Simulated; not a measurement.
**CuPt under changes of volume**

One of the cells (13.644 Å³/atom); the others are scaled copies at fixed shape and fractional positions:

```
Pt Cu
1.0
     1.36230    0.78652    4.24445
    -1.36230    0.78652    4.24445
     0.00000   -1.57305    4.24445
Pt Cu
1 1
Direct
  0.50000 0.50000 0.50000
  0.00000 0.00000 0.00000
```

The cell comes from a database or a generator and needn't be the stable form of this composition.

```yaml
Program: an electronic-structure code
Functional: LDA
Potentials_or_basis: all-electron LAPW, scalar-relativistic
Cutoff: 288 eV (chosen from the basis error)
Basis_error_allowed: 0.001 eV/atom
k_mesh: 11 × 11 × 11
Occupations: fermi-dirac, width 0.05 eV
Spin: no spin polarisation
```

```csv
volume (Å³/atom),energy over the lowest point (meV/atom),pressure (GPa)
12.825,?,?
13.098,0.00,-0.6
13.371,5.15,-5.4
13.644,17.96,-9.6
13.916,37.50,-13.3
14.189,62.95,-16.5
14.462,93.57,-19.4
```

What does the run at 12.825 Å³/atom give?

Energy over the lowest point 3.59 meV/atom; pressure 4.9 GPa.

Worked out: A Birch-Murnaghan fit of order 3 (a polynomial in V^(-2/3)) to the other rows has its minimum at 13.07 Å³/atom, just outside them, with B0 = V·E''(V) = 251 GPa and B' = 5.4 at fixed shape and positions, which overstates the stiffness. It gives 3.68 meV/atom at 12.825 Å³/atom, against the run's 3.59, and -dE/dV = 5.0 GPa, against 4.9.

Energies are extrapolated to zero smearing.

Time and hardware: 7 timed runs behind this (LDA single point; inputs of 2 atoms) took 54 to 61 s of wall time each (median 57 s), on one thread of Arm Neoverse V1. Launch command: `dft run input.yaml --threads 1 --pin off --max-ram 3072MiB --backend cpu --events-out ev --progress --plain --runs-dir out`. The hosts were shared, so the times are rough. The program was a development build.
